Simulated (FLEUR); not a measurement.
# KBr (Fm-3m) in FLEUR: further runs

The runs below take KBr through equation of state, with LDA.

All numbers are computed with FLEUR MaX-R8.1 (later development tree); they aren't measurements. Logs are shortened: lines on timing, memory, paths and dates and some standing lists are left out, and cuts for length are marked.

### 1 The crystal as given

Symmetry: Fm-3m, No. 225, cubic system. The conventional cell has a = 6.600 Å, b = 6.600 Å, c = 6.600 Å, α = 90.00°, β = 90.00°, γ = 90.00°. Around Br (site symmetry m-3m) lie 6 K at 3.30 Å. K (site symmetry m-3m) is surrounded by 6 Br at 3.30 Å.

### 2 Equation of state, LDA, 33.78 Å³/atom (volume scaled by 0.94)

Input file inp.xml:

```xml
<?xml version="1.0" encoding="UTF-8" standalone="no"?>
<fleurInput fleurInputVersion="0.39">
   <comment>
      KBr                                                                                                 
   </comment>
   <calculationSetup>
      <cutoffs Kmax="4.1" Gmax="12.7" GmaxXC="12.7" numbands="0"/>
      <scfLoop itmax="60" minDistance="0.00001" maxIterBroyd="15" imix="Anderson" alpha="0.05" precondParam="0.0" spinf="2.0" sdNocoIR="T"/>
      <coreElectrons ctail="T" frcor="F" kcrel="0" coretail_lmax="0"/>
      <xcFunctional name="vwn" relativisticCorrections="F"/>
      <magnetism jspins="1"/>
      <soc l_soc="F" theta="0.0" phi="0.0" spav="F"/>
      <expertModes spex="0" secvar="F"/>
      <geometryOptimization l_f="F" forcealpha="1.0" forcemix="BFGS" epsdisp="0.00001" epsforce="0.00001"/>
      <ldaU l_linMix="F" mixParam="0.05" spinf="1.0"/>
   </calculationSetup>
   <cell>
      <bzIntegration valenceElectrons="26.0" mode="hist" fermiSmearingEnergy="0.00183747">
         <kPointListSelection listName="default-1"/>
         <!-- k-points included here -->
         <xi:include xmlns:xi="http://www.w3.org/2001/XInclude" href="kpts.xml"> </xi:include>
      </bzIntegration>
      <!-- symmetry operations included here -->
      <xi:include xmlns:xi="http://www.w3.org/2001/XInclude" href="sym.xml"> </xi:include>
      <bulkLattice scale="0.9795861087">
         <bravaisMatrix>
            <row-1>    0.0000000000000000     6.2360962111799996     6.2360962111799996</row-1>
            <row-2>    6.2360962111799996     0.0000000000000000     6.2360962111799996</row-2>
            <row-3>    6.2360962111799996     6.2360962111799996     0.0000000000000000</row-3>
         </bravaisMatrix>
      </bulkLattice>
   </cell>
   <atomSpecies>
      <species name="Bromine (Br)" element="Br" atomicNumber="35">
         <mtSphere radius="2.66" gridPoints="879" logIncrement="0.014"/>
         <atomicCutoffs lmax="10" lnonsphr="10"/>
         <electronConfig flipSpins="F">
            <coreConfig>(1s1/2) (2s1/2) (2p1/2) (2p3/2) (3s1/2) (3p1/2) (3p3/2)</coreConfig>
            <valenceConfig>(3d3/2) (3d5/2) (4s1/2) (4p1/2) (4p3/2)</valenceConfig>
            <stateOccupation state="(4p1/2)" spinUp="0.833333" spinDown="0.833333"/>
            <stateOccupation state="(4p3/2)" spinUp="1.666667" spinDown="1.666667"/>
         </electronConfig>
         <energyParameters s="4" p="4" d="4" f="4"/>
         <lo type="SCLO" l="2" n="3" eDeriv="0"/>
         <lo type="SCLO" l="2" n="3" eDeriv="1"/>
         <lo type="SCLO" l="0" n="4" eDeriv="2"/>
         <lo type="SCLO" l="1" n="4" eDeriv="2"/>
         <lo type="SCLO" l="3" n="4" eDeriv="2"/>
      </species>
      <species name="Potassium (K)" element="K" atomicNumber="19">
         <mtSphere radius="2.66" gridPoints="879" logIncrement="0.014"/>
         <atomicCutoffs lmax="10" lnonsphr="10"/>
         <electronConfig flipSpins="F">
            <coreConfig>(1s1/2) (2s1/2) (2p1/2) (2p3/2)</coreConfig>
            <valenceConfig>(3s1/2) (3p1/2) (3p3/2) (4s1/2)</valenceConfig>
            <stateOccupation state="(4s1/2)" spinUp="0.500000" spinDown="0.500000"/>
         </electronConfig>
         <energyParameters s="4" p="3" d="3" f="4"/>
         <lo type="SCLO" l="0" n="3" eDeriv="0"/>
         <lo type="HELO" l="1" n="4" eDeriv="0"/>
         <lo type="HELO" l="1" n="4" eDeriv="1"/>
         <lo type="SCLO" l="2" n="3" eDeriv="2"/>
         <lo type="SCLO" l="3" n="4" eDeriv="2"/>
      </species>
   </atomSpecies>
   <atomGroups>
      <atomGroup species="Bromine (Br)">
         <relPos label="                   1">1.000/2.000 1.000/2.000 1.000/2.000</relPos>
         <force calculate="T" relaxXYZ="TTT"/>
      </atomGroup>
      <atomGroup species="Potassium (K)">
         <relPos label="                   2">.0000000000 .0000000000 .0000000000</relPos>
         <force calculate="T" relaxXYZ="TTT"/>
      </atomGroup>
   </atomGroups>
   <output dos="F" band="F" slice="F">
      <checks vchk="F" cdinf="F"/>
      <bandDOS minEnergy="-.5*Htr" maxEnergy="0.5*Htr" sigma="0.015" storeEVData="T"/>
      <vacuumDOS vacdos="F" integ="F" star="F" nstars="0" locx1="0.0" locy1="0.0" locx2="0.0" locy2="0.0" nstm="0" tworkf="0.0"/>
      <unfoldingBand unfoldBand="F" supercellX="1" supercellY="1" supercellZ="1"/>
      <plotting iplot="0" polar="F">
         <plot TwoD="T" vec1="  1.0  0.0  0.0" vec2="  0.0  1.0  0.0" vec3="  0.0  0.0  1.0" zero="  0.0  0.0  0.0" file="plot"/>
      </plotting>
      <chargeDensitySlicing numkpt="0" minEigenval="0.0" maxEigenval="0.0" nnne="0" pallst="F"/>
      <specialOutput eonly="F"/>
      <moessbauerParams electricFieldGradient="T" isomerShift="T" coreHyperfine="T" valenceHyperfine="T"/>
      <magneticCircularDichroism mcd="F" energyLo="-10.0" energyUp="0.0"/>
   </output>
  <!-- We include the file relax.xml here to enable relaxations (see documentation) -->
  <xi:include xmlns:xi="http://www.w3.org/2001/XInclude" href="relax.xml"> <xi:fallback/> </xi:include>
</fleurInput>
```

Potentials or basis: all-electron, FLAPW.

The run is started by

```bash
$ inpgen -f crystal.txt -profile fastHighL
$ # inp.xml edited to the form shown
$ fleur_MPI
```

Output:

```text
Welcome to FLEUR        (www.flapw.de)
      MaX-Release 8.1          (www.max-centre.eu)

 ========== k-point set info ==========
 Selected k-point list: default-1
 k-point list type: mesh
 7 x 7 x 7
 Number of k points: 20

 ------------Calculation Setup---------------------------
 Number of MPI-tasks      :            1
 Number of PE/node        :            1
 Number of OMP-threads    :            1
 Most efficient MPI parallelization for:
           1           2           4           5          10          20
 Additional eigenvalue parallelization possible
 Number of basis functions:          611
 Approximate size of matrices (H+S) per k-point:         0.006 GB
 --------------------------------------------------------
 Iteration:     1   Distance:       2.88440697 me/bohr^3
 Iteration:     2   Distance:       2.59697152 me/bohr^3
 Iteration:     3   Distance:       1.32102384 me/bohr^3
 Iteration:     4   Distance:       0.59215854 me/bohr^3
 Iteration:     5   Distance:       0.50630298 me/bohr^3
 Iteration:     6   Distance:       0.06812354 me/bohr^3
 Iteration:     7   Distance:       0.06662321 me/bohr^3
 Iteration:     8   Distance:       0.01457721 me/bohr^3
 Iteration:     9   Distance:       0.00601343 me/bohr^3
 Iteration:    10   Distance:       0.00165500 me/bohr^3
 Iteration:    11   Distance:       0.00015304 me/bohr^3
 Iteration:    12   Distance:       0.00008206 me/bohr^3
 Iteration:    13   Distance:       0.00001049 me/bohr^3
 Iteration:    14   Distance:       0.00000096 me/bohr^3

 ********************************************************************
 Run finished successfully
 Stop message:
   all done
 ********************************************************************
```

out.xml (last iteration):

```text
<iteration numberForCurrentRun="   14" overallNumber="   14">
         <energyParameters units="Htr">
            <atomicEP atomType="1" spin="1" branch="4s" branchLowest="-8.39" branchHighest="-0.25" value="-0.4513990910"/>
            <atomicEP atomType="1" spin="1" branch="4p" branchLowest="-6.04" branchHighest="0.37" value="-0.0181478543"/>
            <atomicEP atomType="1" spin="1" branch="4d" branchLowest="-2.14" branchHighest="1.40" value="0.3420923170"/>
            <atomicEP atomType="1" spin="1" branch="4f" branchLowest="-9.99" branchHighest="2.35" value="0.5201239759"/>
            <loAtomicEP atomType="1" spin="1" branch="3d" branchLowest="-9.99" branchHighest="-2.14" value="-2.1390683411"/>
            <loAtomicEP atomType="1" spin="1" branch="3d" branchLowest="-9.99" branchHighest="-2.14" value="-2.1390683411"/>
            <loAtomicEP atomType="1" spin="1" branch="4s" branchLowest="-8.39" branchHighest="-0.25" value="-0.4513990910"/>
            <loAtomicEP atomType="1" spin="1" branch="4p" branchLowest="-6.04" branchHighest="0.37" value="-0.0235166907"/>
            <loAtomicEP atomType="1" spin="1" branch="4f" branchLowest="-9.99" branchHighest="2.35" value="0.5201261193"/>
            <atomicEP atomType="2" spin="1" branch="4s" branchLowest="-0.94" branchHighest="2.08" value="0.1942966195"/>
            <atomicEP atomType="2" spin="1" branch="3p" branchLowest="-9.99" branchHighest="-0.29" value="-0.3987816897"/>
            <atomicEP atomType="2" spin="1" branch="3d" branchLowest="-9.99" branchHighest="0.71" value="0.3151898702"/>
            <atomicEP atomType="2" spin="1" branch="4f" branchLowest="-9.99" branchHighest="2.50" value="0.5401280652"/>
            <loAtomicEP atomType="2" spin="1" branch="3s" branchLowest="-12.65" branchHighest="-0.94" value="-1.0001236294"/>
            <heloAtomicEP atomType="2" spin="1" branch="4p" branchLowest="1.63" branchHighest="1.63" value="1.6261434281"/>
            <heloAtomicEP atomType="2" spin="1" branch="4p" branchLowest="1.63" branchHighest="1.63" value="1.6261434281"/>
            <loAtomicEP atomType="2" spin="1" branch="3d" branchLowest="-9.99" branchHighest="0.71" value="0.3151309010"/>
            <loAtomicEP atomType="2" spin="1" branch="4f" branchLowest="-9.99" branchHighest="2.50" value="0.5401302353"/>
         </energyParameters>
         <eigenvalues>
            <eigenvaluesAt spin="1" ikpt="1" k_x="0.00000000" k_y="0.00000000" k_z="0.00000000">
                      -2.1416338350       -2.1416338350       -2.1415832585       -2.1415832585       -2.1415832585
                      -1.0002825059       -0.4530869826       -0.4004560162       -0.4004560162       -0.4004560162
                       0.0044302022        0.0044302022        0.0044302022        0.1587403428        0.2749397694
                       0.2749397694        0.2749397694        0.3084909885        0.3084909885        0.4211345582
                       0.5665190976
            </eigenvaluesAt>
            <eigenvaluesAt spin="1" ikpt="2" k_x="0.00000000" k_y="0.00000000" k_z="0.14285714">
                      -2.1416338685       -2.1416338685       -2.1415832951       -2.1415832227       -2.1415832227
                      -1.0002222927       -0.4544386691       -0.4005057308       -0.4005057308       -0.3985369884
                      -0.0080826147        0.0013769838        0.0013769838        0.1790581161        0.2702397287
                       0.2843949713        0.2843949713        0.3192882394        0.3192882394        0.4493434700
                       0.5111524317
            </eigenvaluesAt>
            <eigenvaluesAt spin="1" ikpt="3" k_x="0.00000000" k_y="0.00000000" k_z="0.28571429">
                      -2.1416338675       -2.1416338675       -2.1415832186       -2.1415831891       -2.1415831891
[... 19 lines left out ...]
               <mtCharge atomType="2" total="7.8481469" s="2.0071832" p="5.7756039" d="0.0579983" f="0.0060378"/>
            </mtCharges>
            <spinDependentCharge spin="1" total="26.0000000" interstitial="2.0125670" mtSpheres="23.9874330"/>
            <totalCharge value="26.0000000000"/>
         </valenceDensity>
         <coreStates atomType="     1" atomicNumber=" 35" spin="1" kinEnergy="   2430.8383628667" eigValSum="  -1490.7161615841" lostElectrons=" 0.000004">
            <state n="1" l="0" j="0.5" energy="-488.1282838472" weight="1.0000000000"/>
            <state n="2" l="0" j="0.5" energy="-63.2479446123" weight="1.0000000000"/>
            <state n="2" l="1" j="0.5" energy="-56.9786206193" weight="1.0000000000"/>
            <state n="2" l="1" j="1.5" energy="-55.2363273069" weight="2.0000000000"/>
            <state n="3" l="0" j="0.5" energy="-8.3935101503" weight="1.0000000000"/>
            <state n="3" l="1" j="0.5" energy="-6.2133622150" weight="1.0000000000"/>
            <state n="3" l="1" j="1.5" energy="-5.9618523671" weight="2.0000000000"/>
         </coreStates>
         <coreStates atomType="     2" atomicNumber=" 19" spin="1" kinEnergy="    568.9734423476" eigValSum="   -342.7312279193" lostElectrons=" 0.000000">
            <state n="1" l="0" j="0.5" energy="-128.7358925060" weight="1.0000000000"/>
            <state n="2" l="0" j="0.5" energy="-12.6482716326" weight="1.0000000000"/>
            <state n="2" l="1" j="0.5" energy="-10.0644838120" weight="1.0000000000"/>
            <state n="2" l="1" j="1.5" energy="-9.9584830045" weight="2.0000000000"/>
         </coreStates>
         <allElectronCharges>
            <spinDependentCharge spin="1" total="54.0000000" interstitial="2.0125709" mtSpheres="51.9874291"/>
            <totalCharge value="53.9999999963"/>
         </allElectronCharges>
         <moessbauerParams unitsHFF="kG" unitsIS="e/bohr^3" unitsEFG="Htr/bohr^2">
            <coreIsomerShift atomType="1" isTotal="44425.38878">
               <shell n="1" l="0" isomerShift="39614.62368"/>
               <shell n="2" l="0" isomerShift="4098.72612"/>
               <shell n="2" l="1" isomerShift="44.11729"/>
               <shell n="3" l="0" isomerShift="660.68520"/>
               <shell n="3" l="1" isomerShift="7.23648"/>
            </coreIsomerShift>
            <coreIsomerShift atomType="2" isTotal="5118.72977">
               <shell n="1" l="0" isomerShift="4726.88026"/>
               <shell n="2" l="0" isomerShift="390.81824"/>
               <shell n="2" l="1" isomerShift="1.03127"/>
            </coreIsomerShift>
            <isomerShift atomType="1" nucleusRadius="0.0001017" averageDensity="44496.66309"/>
            <isomerShift atomType="2" nucleusRadius="0.0000802" averageDensity="5166.72541"/>
            <electricFieldGradient atomType="1" VXX="0.00000" VYY="0.00000" VZZ="0.00000" asymParam="0.00000">
            </electricFieldGradient>
            <electricFieldGradient atomType="2" VXX="0.00000" VYY="0.00000" VZZ="0.00000" asymParam="0.00000">
            </electricFieldGradient>
         </moessbauerParams>
         <totalEnergy                                    value="    -3204.1242245862" units="Htr">
            <sumOfEigenvalues                            value="    -1860.2746665558">
               <coreElectrons value="-1833.4473895034"/>
               <valenceElectrons value="-26.8272770524"/>
            </sumOfEigenvalues>
            <densityCoulombPotentialIntegral value="-4973.0468314680"/>
            <densityEffectivePotentialIntegral value="-5133.1568068266"/>
            <chargeDenXCDenIntegral value="-120.9100255331"/>
            <FockExchangeEnergyValence value="0.0000000000"/>
            <FockExchangeEnergyCore value="0.0000000000"/>
            <atomTypeDependentContributions atomType="1">
               <electronNucleiInteractionDifferentMTs value="3142.1944806877"/>
               <MadelungTerm value="-8.9085760808"/>
            </atomTypeDependentContributions>
            <atomTypeDependentContributions atomType="2">
               <electronNucleiInteractionDifferentMTs value="713.1675577223"/>
               <MadelungTerm value="-5.3023090992"/>
            </atomTypeDependentContributions>
            <tkbTimesEntropy value="0.0000000000"/>
            <freeEnergy value="-3204.1242245862"/>
            <extrapolationTo0K value="-3204.1242245862"/>
         </totalEnergy>
         <densityConvergence units="me/bohr^3">
            <chargeDensity spin="1" distance="0.0000009594"/>
         </densityConvergence>
      </iteration>
```

Wall time 44 s (1 thread of Intel Xeon Platinum 8259CL at 2.50GHz (Skylake/Cascade Lake), shared host); peak memory 0.07 GiB.

Results:

```yaml
Free_energy: -87188.6619 eV
Band_gap_on_the_k_mesh: 4.20 eV, direct
Valence_electrons_inside_the_program's_atomic_spheres: Br 16.14; K 7.85 (radii Br 2.66, K 2.66 bohr)
```

### 3 Equation of state, LDA, 34.50 Å³/atom (volume scaled by 0.96)

Edit inp.xml of step 2 so:

```diff
@@ -24,3 +24,3 @@
       <xi:include xmlns:xi="http://www.w3.org/2001/XInclude" href="sym.xml"> </xi:include>
-      <bulkLattice scale="0.9795861087">
+      <bulkLattice scale="0.9864848297">
          <bravaisMatrix>
```

Potentials or basis: all-electron, FLAPW.

The run is started by

```bash
$ inpgen -f crystal.txt -profile fastHighL
$ # inp.xml edited to the form shown
$ fleur_MPI
```

Run time: 46 s. Hardware: 1 thread of Intel Xeon Platinum 8259CL at 2.50GHz (Skylake/Cascade Lake), shared host; peak memory 0.07 GiB.

Results (log left out):

```yaml
Free_energy: -87188.6531 eV
Band_gap_on_the_k_mesh: 4.14 eV, direct
Valence_electrons_inside_the_program's_atomic_spheres: Br 16.13; K 7.84 (radii Br 2.66, K 2.66 bohr)
```

### 4 Equation of state, LDA, 35.94 Å³/atom

Edit inp.xml of step 3 so:

```diff
@@ -24,3 +24,3 @@
       <xi:include xmlns:xi="http://www.w3.org/2001/XInclude" href="sym.xml"> </xi:include>
-      <bulkLattice scale="0.9864848297">
+      <bulkLattice scale="1.0000000000">
          <bravaisMatrix>
```

The run is started by

```bash
$ inpgen -f crystal.txt -profile fastHighL
$ # inp.xml edited to the form shown
$ fleur_MPI
```

It took 48 s on 1 thread of Intel Xeon Platinum 8259CL at 2.50GHz (Skylake/Cascade Lake), shared host; peak memory 0.07 GiB.

The run converged. Its results:

```yaml
Free_energy: -87188.6280 eV
Band_gap_on_the_k_mesh: 4.03 eV, direct
Valence_electrons_inside_the_program's_atomic_spheres: Br 16.12; K 7.83 (radii Br 2.66, K 2.66 bohr)
```

### 5 Equation of state, LDA, 37.37 Å³/atom (volume scaled by 1.04)

Edit inp.xml of step 4 so:

```diff
@@ -24,3 +24,3 @@
       <xi:include xmlns:xi="http://www.w3.org/2001/XInclude" href="sym.xml"> </xi:include>
-      <bulkLattice scale="1.0000000000">
+      <bulkLattice scale="1.0131594038">
          <bravaisMatrix>
```

The run is started by

```bash
$ inpgen -f crystal.txt -profile fastHighL
$ # inp.xml edited to the form shown
$ fleur_MPI
```

Run time: 53 s. Hardware: 1 thread of Intel Xeon Platinum 8259CL at 2.50GHz (Skylake/Cascade Lake), shared host; peak memory 0.08 GiB.

It converged, with:

| Quantity | Value |
| --- | --- |
| Free energy | -87188.5945 eV |
| Band gap on the k mesh | 3.94 eV, direct |
| Valence electrons inside the program's atomic spheres | Br 16.11; K 7.82 (radii Br 2.66, K 2.66 bohr) |

Caveat: an odd mesh through Γ misses points on the zone boundary, where band edges often lie.

### 6 Equation of state, LDA, 38.09 Å³/atom (volume scaled by 1.06)

Edit inp.xml of step 5 so:

```diff
@@ -24,3 +24,3 @@
       <xi:include xmlns:xi="http://www.w3.org/2001/XInclude" href="sym.xml"> </xi:include>
-      <bulkLattice scale="1.0131594038">
+      <bulkLattice scale="1.0196128224">
          <bravaisMatrix>
```

Potentials or basis: all-electron, FLAPW.

The run is started by

```bash
$ inpgen -f crystal.txt -profile fastHighL
$ # inp.xml edited to the form shown
$ fleur_MPI
```

Wall time 53 s (1 thread of Intel Xeon Platinum 8259CL at 2.50GHz (Skylake/Cascade Lake), shared host); peak memory 0.08 GiB.

It converged, with:

```yaml
Free_energy: -87188.5754 eV
Band_gap_on_the_k_mesh: 3.89 eV, direct
Valence_electrons_inside_the_program's_atomic_spheres: Br 16.11; K 7.81 (radii Br 2.66, K 2.66 bohr)
```

Caveat: an odd mesh through Γ misses points on the zone boundary, where band edges often lie.

### 7 Equation of state, LDA

No new run: the results of the series are fitted here.

Results:

```
Equilibrium volume : 32.32 Å³/atom (rough: see the caveat)
Bulk modulus       : 20 GPa (rough)
```

Energy against volume, from the lowest point:
```csv
volume (Å³/atom),energy (meV/atom)
33.781,0.00
34.500,4.35
35.937,16.94
37.374,33.65
38.093,43.23
```

Caveat: the minimum lies near or beyond the end of the volumes run.
